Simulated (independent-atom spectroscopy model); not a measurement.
k-ratios are calculated against notional pure-element standards by Monte Carlo with 8000 tracks; absorption is included, secondary fluorescence is not, and H to Be give no line.

Q: At 20 keV and take-off angle 40° a compound of density 7.98 g/cm³ gives the k-ratios Re Lα 0.632, P Kα 0.155. It holds only these elements. What is its simplest formula?

A: The composition follows by iterating the matrix correction: Re₂P₅, with mass fractions Re 70.6 %, P 29.4 %. The matrix corrections, mass fraction over k-ratio, are Re 1.12, P 1.90; the escaping fractions of the generated X-rays are Re 0.96, P 0.39.

Run: 0.71 s of CPU time on 1 thread of Intel(R) Xeon(R) Processor @ 2.60GHz (shared host), peak memory 0.87 GiB. The time includes the standards where they had not yet been cached.
